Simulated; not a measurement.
# TiNCl: the effect of functional

TiNCl:

```
Ti Cl N
1.0
     3.25800    0.00000    0.00000
     0.00000    3.93700    0.00000
     0.00000    0.00000    7.80300
Ti Cl N
2 2 2
Cartesian
  1.6290 0.0000 7.0227
  0.0000 1.9685 0.7803
  0.0000 0.0000 5.2280
  1.6290 1.9685 2.5750
  0.0000 0.0000 0.3901
  1.6290 1.9685 7.4128
```

Alike in all runs:

- Program: an electronic-structure code
- Task: band structure
- Potentials or basis: built-in PAW
- Cutoff: 420 eV (not typed: the program's choice for these potentials)
- k mesh: 8 × 7 × 4
- Occupations: fermi-dirac, width 0.05 eV
- Spin: no spin polarisation

```csv
functional,gap on the mesh (eV),pressure (GPa),largest force (eV/Å)
LDA,0.53,-5.1,0.80
PBE,?,?,?
PBEsol,0.56,-1.6,0.68
```

What does the run with functional PBE give?

gap on the mesh 0.61 eV; pressure 2.4 GPa; largest force 0.52 eV/Å.

Caveats: the PAW data sets come from PBE, with cores solved anew for the run's functional, which leaves a small shift of forces and pressure (some runs).

Wall times with 6 atoms in the input: PBE band structure, 32 s; PBEsol band structure, 35 s; LDA band structure, 44 s. They ran on 2 threads of Intel Xeon at 2.5 GHz (Skylake/Cascade Lake). Each time covers all that its run computed. The hosts were shared, and the program was a development build.
